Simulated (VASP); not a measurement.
MgSiN2:

```
Mg Si N
1.0
     5.27078    0.00000    0.00000
     0.00000    6.46916    0.00000
     0.00000    0.00000    4.98401
Mg Si N
4 4 8
Direct
  0.08448 0.62255 0.98660
  0.91552 0.37745 0.48660
  0.41552 0.12255 0.48660
  0.58448 0.87745 0.98660
  0.06930 0.12490 0.00000
  0.93070 0.87510 0.50000
  0.43070 0.62490 0.50000
  0.56930 0.37510 0.00000
  0.04855 0.09562 0.34720
  0.95145 0.90438 0.84720
  0.45145 0.59562 0.84720
  0.54855 0.40438 0.34720
  0.10859 0.65527 0.41020
  0.89141 0.34473 0.91020
  0.39141 0.15527 0.91020
  0.60859 0.84473 0.41020
```

* Program: VASP 6.6.1
* Task: relaxation of cell and atoms
* Functional: PBE
* Potentials or basis: VASP PAW PBE potentials, release 64 (Mg, Si, N)
* Cutoff: 600 eV
* k mesh: 6 × 4 × 6
* Occupations: gaussian, width 0.03 eV
* Spin: no spin polarisation

At the start: pressure 3.6 GPa; volume 10.62 Å³/atom.

Problem. How do energy, volume and symmetry change on relaxing?

Solution. Over 11 steps the energy falls by 2.5 meV/atom and the volume is 10.83 Å³/atom (+1.9 %); space group Pna2_1 (No. 33, to 0.05 Å).

The path:
```csv
step,energy change (eV),largest force (eV/Å),pressure (GPa),volume (Å³)
1,0.0000,0.2326,3.63,169.94
2,-0.0033,0.2688,-3.13,175.94
3,-0.0375,0.0964,0.07,172.97
4,-0.0393,0.0446,-0.07,173.21
5,-0.0393,0.0466,-0.07,173.23
6,-0.0399,0.0306,0.04,173.20
7,-0.0399,0.0221,0.02,173.21
8,-0.0401,0.0143,0.00,173.23
9,-0.0402,0.0177,-0.02,173.26
10,-0.0402,0.0109,0.00,173.24
11,-0.0402,0.0092,0.00,173.24
```

Final structure:
```
Mg Si N
1.0
     5.30686    0.00000    0.00000
     0.00000    6.49480    0.00000
     0.00000    0.00000    5.02622
Mg Si N
4 4 8
Direct
  0.08472 0.62283 0.98809
  0.91528 0.37717 0.48809
  0.41528 0.12283 0.48809
  0.58472 0.87717 0.98809
  0.06998 0.12540 0.99957
  0.93002 0.87460 0.49957
  0.43002 0.62540 0.49957
  0.56998 0.37460 0.99957
  0.04841 0.09544 0.34638
  0.95159 0.90456 0.84638
  0.45159 0.59544 0.84638
  0.54841 0.40456 0.34638
  0.10942 0.65546 0.40995
  0.89058 0.34454 0.90995
  0.39058 0.15546 0.90995
  0.60942 0.84454 0.40995
```

Timing: the PBE cell relaxation behind this (16 atoms in its input) needed 38 min of wall time on one NVIDIA H100 GPU, with one MPI rank of AMD EPYC 7R13 (Zen 3). Launch command: `mpirun -np 1 vasp_std > vasp.out`. The host and GPU were shared with other jobs.
